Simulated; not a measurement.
MgO2 under changes of volume

One of the cells (10.390 Å³/atom); the others are scaled copies at fixed shape and fractional positions:

```
Mg O
1.0
     1.60476    0.92651    3.49398
    -1.60476    0.92651    3.49398
     0.00000   -1.85302    3.49398
Mg O
1 2
Direct
  0.00000 0.00000 0.00000
  0.57121 0.57121 0.57121
  0.42879 0.42879 0.42879
```

The cell comes from a database or a generator and needn't be the stable form of this composition.

| Quantity | Value |
| --- | --- |
| Program | unnamed code |
| Functional | LDA |
| Potentials or basis | all-electron LAPW, scalar-relativistic |
| Cutoff | 553 eV (chosen from the basis error) |
| Basis error allowed | 0.002 eV/atom |
| k mesh | 10 × 10 × 10 |
| Occupations | fermi-dirac, width 0.05 eV |
| Spin | no spin polarisation |

```tsv
volume (Å³/atom)	energy over the lowest point (meV/atom)	pressure (GPa)	gap on the mesh (eV)	largest force (eV/Å)
9.766	0.00	-2.0	2.58	0.123
9.974	4.53	-4.9	2.44	0.228
10.182	12.68	-7.6	2.31	0.326
10.390	?	?	?	?
10.598	38.29	-12.0	2.07	0.501
10.805	55.11	-13.9	1.96	0.580
11.013	74.24	-15.6	1.85	0.654
```

Q: What does the run at 10.390 Å³/atom give?

A: Energy over the lowest point 24.05 meV/atom; pressure -9.9 GPa; gap on the mesh 2.19 eV; largest force 0.416 eV/Å.

Worked out: A Birch-Murnaghan fit of order 3 (a polynomial in V^(-2/3)) to the other rows has its minimum at 9.64 Å³/atom, just outside them, with B0 = V·E''(V) = 154 GPa and B' = 4.2 at fixed shape and positions, which overstates the stiffness. It gives 24.05 meV/atom at 10.390 Å³/atom, against the run's 24.05, and -dE/dV = -9.9 GPa, against -9.9. A straight line through the other rows of the gap, of slope -6.05 eV per unit of ln V (its deformation potential), gives 2.20 eV, against the run's 2.19.

Energies are extrapolated to zero smearing.

A mesh can miss the band edges.

Run times: 7 timed runs behind this (LDA single point; inputs of 3 atoms) needed 19 to 20 s of wall time each (median 19 s), on 2 threads of Arm Neoverse V1. Launch command: `dft run input.yaml --threads 2 --pin off --max-ram 6144MiB --backend cpu --events-out ev --progress --plain --runs-dir out`. The hosts were shared with other jobs. The program was a development build.
